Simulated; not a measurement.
# Ni2Ge: checking dH/dP = V

Method: DFT r2SCAN, scalar-relativistic, plane waves, PAW. Run with 500 eV cutoff, 12×12×8 k-mesh, Gaussian smearing of 0.10 eV, no spin polarisation.

The relaxed crystal:

```
CELL_PARAMETERS angstrom
3.97814 0.00000 0.00000
-1.98907 3.44517 0.00000
0.00000 0.00000 5.03738
ATOMIC_POSITIONS crystal
Ni 0.66667 0.33333 0.25000
Ni 0.33333 0.66667 0.75000
Ni 0.00000 0.00000 0.00000
Ni 0.00000 0.00000 0.50000
Ge 0.66667 0.33333 0.75000
Ge 0.33333 0.66667 0.25000
```

Cell and atoms were relaxed at each target pressure within the start's symmetry (P6_3/mmc), at zero temperature; other phases can be more stable under pressure. H = E + PV with P the target; E is the free energy at the smearing used, whose derivative the pressure is, per atom and counted from zero pressure. Spin polarisation was left out, and a magnetic state may lie lower.

```csv
P (GPa),V (Å³/atom),E − E0 (meV),H − H0 (meV)
0,11.507,0.0,0.0
3,11.336,1.6,213.9
8,11.084,10.2,563.6
15,10.779,31.9,1041.1
30,10.249,105.2,2024.2
```

Problem. Thermodynamics gives dH/dP = V along a relaxed path. Integrate V over P by the trapezoid rule and compare with the computed enthalpies.

Solution. With 1 eV/Å³ = 160.22 GPa, each step adds the mean volume times ΔP / 160.22:
| P (GPa) | ∫V dP (meV) | H − H0 (meV) | difference (meV) |
| --- | --- | --- | --- |
| 3 | 213.9 | 213.9 | 0.0 |
| 8 | 563.7 | 563.6 | 0.1 |
| 15 | 1041.3 | 1041.1 | 0.2 |
| 30 | 2025.6 | 2024.2 | 1.4 |

V(P) curves upward, so the trapezoid rule runs high; integrating a smooth curve through the same points (P as a polynomial of degree 4 in ln V) puts that excess at about 1.3 meV at 30 GPa, against the 1.4 meV found.

Problem. At 30 GPa, how much of the enthalpy change is stored energy and how much is the PV term?

Solution. E rises by 105 meV/atom and PV is 30 × 10.249 / 160.22 = 1919 meV/atom, so PV makes 95 % of ΔH. So between rival structures at high pressure a small difference in volume can outweigh the difference in energy: 1 % of this volume is worth 19.2 meV/atom at this pressure.

Problem. What bulk modulus do the lowest pressures give, and how is the compression shared among the axes?

Solution. From the pressures that the runs reached, -3.01 GPa (11.693 Å³) and 3.04 GPa (11.336 Å³), B = −ΔP/Δln V = 6.05 / 0.0309 = 195 GPa, a mean over that range. The linear compressibilities −Δln(length)/ΔP are 1.49 along a, 1.49 along b, 2.14 along c (in TPa⁻¹). With fixed angles they add up to 1/B: 5.12 against 5.12. Softest: c, at 42 % of the volume change per axis.

Run times: 6 of the runs behind this (inputs of 6 atoms) needed 3.4 to 7.6 min of wall time each (median 5.8 min), on one thread of Intel Xeon Platinum 8259CL (Skylake/Cascade Lake) or Intel Xeon at 2.5 GHz (Skylake/Cascade Lake). For example: r2SCAN cell relaxation, 3.4 min. Launch command: `dft run input.yaml --threads 1 --pin off --max-ram 2560MiB --backend cpu --events-out ev --progress --plain --runs-dir out`. The hosts were shared, so the times are rough. The program was a development build.
